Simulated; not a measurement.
## Straining ZrH2

Method: DFT r2SCAN, scalar-relativistic, plane waves, PAW. (500 eV cutoff, 10×10×8 k-mesh, Gaussian smearing of 0.10 eV, no spin polarisation)

Starting point, cell and atoms relaxed:

```xyz
6
Lattice="3.5218 0.0000 0.0000 0.0000 3.5218 0.0000 0.0000 0.0000 4.4298" Properties=species:S:1:pos:R:3 pbc="T T T"
Zr    0.0000    0.0000    0.0000
Zr    1.7609    1.7609    2.2149
H     0.0000    1.7609    1.1075
H     1.7609    0.0000    1.1075
H     1.7609    0.0000    3.3224
H     0.0000    1.7609    3.3224
```

Deformation: biaxial strain in the a-b plane, with the length and tilt of c and the atoms relaxed, all within the symmetry that the strain leaves. Energies are extrapolated to zero smearing. Stress is positive in compression, on the Cartesian axes of the cell above. The stress doesn't run one way along the series: the crystal is soft here and the free axes or atoms switch branch. On this cell's mesh the reference holds a stress of up to 0.38 GPa.

```csv
strain (%),ΔE (meV/atom),a (Å),b (Å),c (Å),σxx (GPa),σyy (GPa),σzz (GPa)
-6.0,2.9,3.310,3.310,5.071,-1.62,-1.62,0.00
-4.0,9.5,3.381,3.381,4.877,-1.84,-1.84,0.00
-2.0,4.3,3.451,3.451,4.571,2.73,2.73,0.00
+0.0,0.0,3.522,3.522,4.430,0.19,0.19,-0.38
+2.0,4.0,3.592,3.592,4.321,-3.96,-3.96,0.00
+4.0,18.1,3.663,3.663,4.238,-8.42,-8.42,-0.01
+6.0,41.6,3.733,3.733,4.154,-12.30,-12.30,0.00
```

Wall times with 6 atoms in the input, where recorded: r2SCAN single point, 15 s; r2SCAN cell relaxation (6 runs), 27 to 41 s each. They ran on one thread (processor not recorded). Launch command of the longest: `dft run input.yaml --threads 1 --pin off --max-ram 1331MiB --backend cpu --events-out ev --progress --plain --runs-dir out`. Each time covers all that its run computed. The program was a development build.
